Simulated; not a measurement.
**Calculated ³⁷Cl nuclear quadrupole resonance for SnH8N2Cl6**

Cell: a COD entry, ions relaxed with PBE at fixed cell.

Space group Fm-3m (No. 225); a = 10.0640 Å.

```
site  Wyckoff  site symmetry       x       y       z
  Sn       4a           m-3m  0.0000  0.0000  0.0000
   H      32f            .3m  0.3092  0.3092  0.3092
   N       8c           -43m  0.2500  0.2500  0.2500
  Cl      24e           4m.m  0.5000  0.2449  0.5000
```

One atom of each set is listed; the run and its k-mesh use a cell of 17 atoms with edges of 7.12, 7.12, 7.12 Å.

The numbers come from a DFT calculation (PBE, plane waves and PAW, scalar-relativistic, 420 eV cutoff, Γ-centred 5×5×5 k-points, Fermi–Dirac smearing 0.02 eV).

³⁷Cl: I = 3/2, Q = -63.93 mb (year-2017 value). Static lattice, zero field.

(1) At which frequencies do the ³⁷Cl NQR lines lie?

(2) And for ³⁵Cl (I = 3/2, Q = -81.12 mb) on Cl?

## Answers

(1) For I = 3/2 there is one line, ν = (|C_Q|/2)(1 + η²/3)^½.

| site | atoms | V_zz (10²¹ V/m²) | C_Q (MHz) | η | line frequencies (MHz) |
| --- | --- | --- | --- | --- | --- |
| Cl | 6 | 17.01 | -26.3 | 0.00 | 13.1 |

(2) C_Q scales with Q to -33.4 MHz, with lines at 16.7 MHz.

An axis of threefold or higher order runs through Cl, so V_zz lies along it and η is zero.

Without spin–orbit coupling (the program notes it for Sn) the gradients can shift by some per cent, and by up to a factor of two, as the program warns.

The relaxation (4 steps) took 28 s of wall time (28 s of CPU time) and 0.56 GiB at its peak, on 1 thread of Arm Neoverse V1 (aarch64; 8 cores open to the job, memory cap 3.0 GiB, no GPU), a shared host with a load of 0.8 a core.
